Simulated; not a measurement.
Input file:

```yaml
crystal:
  lattice:
    - [3.1898908475, 0.0, 0.0]
    - [-1.5949454237, 2.7625265092, 0.0]
    - [0.0, 0.0, 6.0785849277]
  atoms:
    - { symbol: Ti, position: [0.0, 0.0, 0.0] }
    - { symbol: Cl, position: [0.3333333333, 0.6666666667, 0.2602680829] }
    - { symbol: Cl, position: [0.6666666667, 0.3333333333, 0.7397319171] }
basis:
  ecutwfc: 420
kpoints:
  mp_grid: { grid: [15, 15, 8] }
hamiltonian:
  xc: pbe
  dispersion: d3bj
scf:
  occupations: { method: gaussian, width: 0.1 }
output:
  forces: true
  stress: true
  eigenvalues: true
relax:
  adjacent_minimum: "off"
  f_tol: 0.01
  max_steps: 30
  cell: { stress_tol: 0.1, fix: [volume] }
```

Command:
```bash
dft run input.yaml --threads 1 --pin off --max-ram 2560MiB --backend cpu --events-out ev --progress --plain --runs-dir out
```

Computed with DFT PBE+D3(BJ), scalar-relativistic, plane waves, PAW.

Part of what the program printed, abridged (iterations and final results):

```
SCF iter   1: F=—  HF=-4663.817453 eV  |F-HF|=—  |Δ(HF+E_count)|=         —  Δρ=2.39e-3  dr2=1.67e-3  ethr=1.77e-3  ⟨swp⟩=5.5  Hψ=16204  notcnv=0
SCF iter   2: F=—  HF=-4663.817213 eV  |F-HF|=—  |Δ(HF+E_count)|=   2.40e-4  Δρ=8.40e-4  dr2=2.14e-4  ethr=6.41e-6  ⟨swp⟩=2.2  Hψ=6521  notcnv=0
SCF iter   3: F=—  HF=-4663.817171 eV  |F-HF|=—  |Δ(HF+E_count)|=   4.22e-5  Δρ=2.94e-4  dr2=3.21e-5  ethr=8.24e-7  ⟨swp⟩=2.2  Hψ=5566  notcnv=0
SCF iter   4: F=—  HF=-4663.817145 eV  |F-HF|=—  |Δ(HF+E_count)|=   2.55e-5  Δρ=6.31e-5  dr2=2.13e-6  ethr=1.24e-7  ⟨swp⟩=2.0  Hψ=4612  notcnv=0
SCF iter   5: F=—  HF=-4663.817145 eV  |F-HF|=—  |Δ(HF+E_count)|=   2.21e-7  Δρ=1.73e-5  dr2=1.93e-7  ethr=8.20e-9  ⟨swp⟩=2.1  Hψ=4881  notcnv=0
SCF iter   6: F=-4663.817145 eV  HF=-4663.817145 eV  |F-HF|=2.94e-9  |Δ(HF+E_count)|=   2.00e-8  Δρ=3.49e-6  dr2=3.13e-9  ethr=3.85e-10  ⟨swp⟩=4.6  Hψ=12551  notcnv=0
SCF 1 converged in 6 iterations: F = -4663.817145 eV  dr2 = 3.13e-9
relax step   1: F+E_penalty+E_count = -4663.81714502 eV  Δ(F+E_penalty+E_count) = +0.000e0 eV  max|allowed force component| = 2.760e-1 eV/Å  Δτ_max = 0.0000 Å  P = +3.940 GPa  Ω = 53.565 Å³  fix = [volume]  reactions: volume +3.940 GPa (6 SCF iters, dr2 threshold 1.00e-7 eV, accepted)
Initial density: handed on by an earlier stage of this run
Initial wavefunctions: those handed on with the density
SCF iter   1: F=—  HF=-4663.825103 eV  |F-HF|=—  |Δ(HF+E_count)|=         —  Δρ=1.82e-3  dr2=1.66e-3  ethr=6.42e-6  ⟨swp⟩=1.9  Hψ=19908  notcnv=0
SCF iter   2: F=—  HF=-4663.825012 eV  |F-HF|=—  |Δ(HF+E_count)|=   9.14e-5  Δρ=1.03e-3  dr2=1.04e-3  ethr=6.40e-6  ⟨swp⟩=2.0  Hψ=5000  notcnv=0
SCF iter   3: F=—  HF=-4663.824732 eV  |F-HF|=—  |Δ(HF+E_count)|=   2.80e-4  Δρ=2.62e-4  dr2=4.46e-5  ethr=4.00e-6  ⟨swp⟩=2.0  Hψ=4618  notcnv=0
SCF iter   4: F=—  HF=-4663.824709 eV  |F-HF|=—  |Δ(HF+E_count)|=   2.32e-5  Δρ=5.64e-5  dr2=2.17e-6  ethr=1.72e-7  ⟨swp⟩=2.0  Hψ=4737  notcnv=0
SCF iter   5: F=-4663.824708 eV  HF=-4663.824709 eV  |F-HF|=1.81e-7  |Δ(HF+E_count)|=   4.77e-8  Δρ=1.94e-5  dr2=2.49e-7  ethr=1.15e-9  ⟨swp⟩=5.6  Hψ=13983  notcnv=0
SCF 2 converged in 5 iterations: F = -4663.824708 eV  dr2 = 2.49e-7
relax step   2: F+E_penalty+E_count = -4663.82470841 eV  Δ(F+E_penalty+E_count) = -7.563e-3 eV  max|allowed force component| = 2.554e-4 eV/Å  Δτ_max = 0.0304 Å  P = +2.448 GPa  Ω = 53.565 Å³  fix = [volume]  reactions: volume +2.448 GPa (5 SCF iters, dr2 threshold 3.00e-7 eV, accepted)
SCF iter   1: F=—  HF=-4663.824820 eV  |F-HF|=—  |Δ(HF+E_count)|=         —  Δρ=2.36e-4  dr2=2.96e-5  ethr=1.55e-7  ⟨swp⟩=3.2  Hψ=18947  notcnv=0
SCF iter   2: F=—  HF=-4663.824804 eV  |F-HF|=—  |Δ(HF+E_count)|=   1.64e-5  Δρ=1.42e-4  dr2=6.01e-6  ethr=1.14e-7  ⟨swp⟩=2.0  Hψ=5590  notcnv=0
SCF iter   3: F=—  HF=-4663.824802 eV  |F-HF|=—  |Δ(HF+E_count)|=   1.60e-6  Δρ=2.98e-5  dr2=4.29e-7  ethr=2.31e-8  ⟨swp⟩=2.1  Hψ=5756  notcnv=0
SCF iter   4: F=-4663.824802 eV  HF=-4663.824802 eV  |F-HF|=1.70e-8  |Δ(HF+E_count)|=   5.13e-8  Δρ=7.91e-6  dr2=3.48e-8  ethr=2.34e-10  ⟨swp⟩=4.9  Hψ=13307  notcnv=0
SCF 3 converged in 4 iterations: F = -4663.824802 eV  dr2 = 3.48e-8
relax step   3: F+E_penalty+E_count = -4663.82480210 eV  Δ(F+E_penalty+E_count) = -9.369e-5 eV  max|allowed force component| = 1.367e-3 eV/Å  Δτ_max = 0.0014 Å  P = +2.496 GPa  Ω = 53.565 Å³  fix = [volume]  reactions: volume +2.496 GPa (4 SCF iters, dr2 threshold 6.08e-8 eV, accepted)
Initial wavefunctions: pseudopotential atomic-orbital guess (no wavefunctions were taken with the density)
SCF iter   1: F=—  HF=-4663.824812 eV  |F-HF|=—  |Δ(HF+E_count)|=         —  Δρ=9.87e-6  dr2=3.87e-8  ethr=1.37e-7  ⟨swp⟩=3.1  Hψ=24181  notcnv=0
SCF iter   2: F=—  HF=-4663.824801 eV  |F-HF|=—  |Δ(HF+E_count)|=   1.09e-5  Δρ=5.33e-6  dr2=7.99e-9  ethr=1.49e-10  ⟨swp⟩=2.1  Hψ=5857  notcnv=0
SCF iter   3: F=—  HF=-4663.824801 eV  |F-HF|=—  |Δ(HF+E_count)|=  6.82e-10  Δρ=1.96e-6  dr2=2.01e-9  ethr=3.07e-11  ⟨swp⟩=2.0  Hψ=5763  notcnv=0
SCF iter   4: F=—  HF=-4663.824801 eV  |F-HF|=—  |Δ(HF+E_count)|=  2.86e-10  Δρ=9.48e-7  dr2=4.35e-10  ethr=7.74e-12  ⟨swp⟩=2.0  Hψ=4616  notcnv=0
SCF iter   5: F=-4663.824801 eV  HF=-4663.824801 eV  |F-HF|=1.46e-11  |Δ(HF+E_count)|=  7.28e-11  Δρ=2.28e-7  dr2=2.34e-11  ethr=1.00e-12  ⟨swp⟩=4.2  Hψ=10873  notcnv=0
SCF 4 converged in 5 iterations: F = -4663.824801 eV  dr2 = 2.34e-11
SCF converged after 5 iterations
Free energy (F): -4663.824801 eV
Harris-Foulkes:  -4663.824801 eV  (|F-HF|=1.46e-11)
Internal energy: -4663.814711 eV  (E = F + TS)
E sigma→0 (E₀):  -4663.819756 eV
Entropy (-TS):   -0.010090 eV (-3.363 meV/atom)
Fermi energy:    10.130193 eV
--- Per-component energies (eV) ---
  E_band       = -195.233374
  E_kinetic    = 599.938891
  E_local      = -1670.441719  (includes V_loc(G=0)·N_el)
  E_nonlocal   = 66.621135
  E_hartree    = 671.382921
  E_xc         = -313.538979
  E_vxc        = -368.634103  (∫ρ·V_xc dr)
  E_paw        = -2366.864340  (= ΣΔE_a)
  E_vpaw       = -165.483915  (= ΣTr[D̂ρ^β])
  E_aug_tail   = 0.000297  (compensation charges beyond the density's cutoff)
  E_ewald      = -1649.871084
  E_disp       = -1.041833  (pairwise vdW)
  E_smearing   = -0.010090  (= −TS)
--- Forces (eV/Å), atoms counted from 1 ---
  atom   1  Ti     0.00000000     0.00000000     0.00000000
  atom   2  Cl     0.00000000     0.00000000     0.00132092
  atom   3  Cl     0.00000000     0.00000000    -0.00132092
--- Stress (GPa, compression-positive) ---
        2.488022       0.000000       0.000000
        0.000000       2.488022       0.000000
        0.000000       0.000000       2.510621
  P = ⅓ Tr σ = 2.4956 GPa (24.956 kbar)
--- Band table (eV; the first three rows and the last of 192) ---
  k-point 0: bands = ["-47.5139", "-23.8334", "-23.7228", "-23.7228", "-8.2484", "-7.3476", "2.0045", "5.5929", "5.5929", "5.7383", "6.7880", "6.7880", "9.3807", "10.2779", "10.2779", "11.6698", "11.6698"]
  k-point 1: bands = ["-47.5139", "-23.8335", "-23.7228", "-23.7228", "-8.2202", "-7.3854", "2.1112", "5.5208", "5.6027", "5.6027", "6.7704", "6.7704", "9.4802", "10.2762", "10.2762", "11.6909", "11.6909"]
  k-point 2: bands = ["-47.5139", "-23.8335", "-23.7228", "-23.7228", "-8.1394", "-7.4890", "2.4180", "4.9831", "5.6273", "5.6273", "6.7270", "6.7270", "9.6782", "10.2721", "10.2721", "11.7419", "11.7419"]
  k-point 191: bands = ["-47.4823", "-23.8937", "-23.8937", "-23.7674", "-6.7778", "-6.7778", "3.1910", "3.1910", "3.4920", "3.8683", "4.6119", "4.6119", "10.4891", "10.4891", "11.3377", "12.6553", "12.6553"]
--- Relaxed structure (3 steps of the walk, 3 accepted, 1 SCFs on fresh bases) ---
  F+E_penalty+E_count = -4663.82480144 eV   max|allowed force component| = 1.321e-3 eV/Å   (the final SCF, on the basis selected at the relaxed cell)
  cell:  # Å, volume = 53.5655 Å³
    - [3.20180043, 0.0, 0.0]
    - [-1.60090021, 2.77284051, 0.0]
    - [0.0, 0.0, 6.03344857]
  atoms:
    - { symbol: Ti, position: [0.0, 0.0, 0.0] }
    - { symbol: Cl, position: [0.33333333, 0.66666666, 0.26504225] }
    - { symbol: Cl, position: [0.66666666, 0.33333333, 0.73495774] }
```

The relaxation met its thresholds.

The run took 19 s on 1 thread of Intel(R) Xeon(R) 6975P-C (Granite Rapids), on a shared host, peak memory 0.6 GiB.